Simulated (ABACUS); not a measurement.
Here is an ABACUS 3.10.1 calculation.

INPUT

```
INPUT_PARAMETERS
suffix              Pa
calculation         scf
basis_type          lcao
pseudo_dir          ./
orbital_dir         ./
symmetry            1
dft_functional      pbe
ecutwfc             100
pseudo_rcut         7
nspin               1
nbands              22
ks_solver           genelpa
smearing_method     fd
smearing_sigma      0.00367493
scf_thr             1e-07
scf_nmax            100
mixing_type         broyden
mixing_beta         0.7
cal_force           1
cal_stress          1
out_mul             1
out_chg             1
```

Contents of STRU:

```
ATOMIC_SPECIES
Pa 231.0359 Pa.upf

NUMERICAL_ORBITAL
Pa_confined-atom_8au_3s2p3d2f.orb

LATTICE_CONSTANT
6.0718678042

LATTICE_VECTORS
-0.6107819932 0.6107819932 0.5038756927
0.6107819932 -0.6107819932 0.5038756927
0.6107819932 0.6107819932 -0.5038756927

ATOMIC_POSITIONS
Cartesian

Pa
0.0
1
0.0000000000 0.0000000000 0.0000000000 1 1 1
```

File KPT:

```
K_POINTS
0
Gamma
10 10 10 0 0 0
```

Potentials or basis: PseudoDojo NC SR 0.4.1 PBE standard, unnamed-code NC actinides, DZP LCAO (the cutoffs set its grid).

Run with:

```console
$ OMP_NUM_THREADS=1 mpirun -np 4 abacus > log
```

Task: Estimate the band gap on the k mesh.

Result: None (metal or under the smearing width).

Task: What does it give for the pressure?

Result: 0.8 GPa.

Stress tensor (GPa, compression positive):
```
 2.21  0.00  0.00
 0.00  2.21  0.00
 0.00  0.00 -1.92
```

Caveat: the atomic orbitals were generated for these runs and aren't a published set; spin-orbit coupling is left out, which moves the levels of the heavy elements; the basis of atomic orbitals isn't converged, which shifts pressures, moduli and gaps.

Timing: the PBE band structure behind this took 7.9 s of wall time on 4 MPI ranks of Intel Xeon 6975P-C (Granite Rapids). The host was shared, so the time is rough.
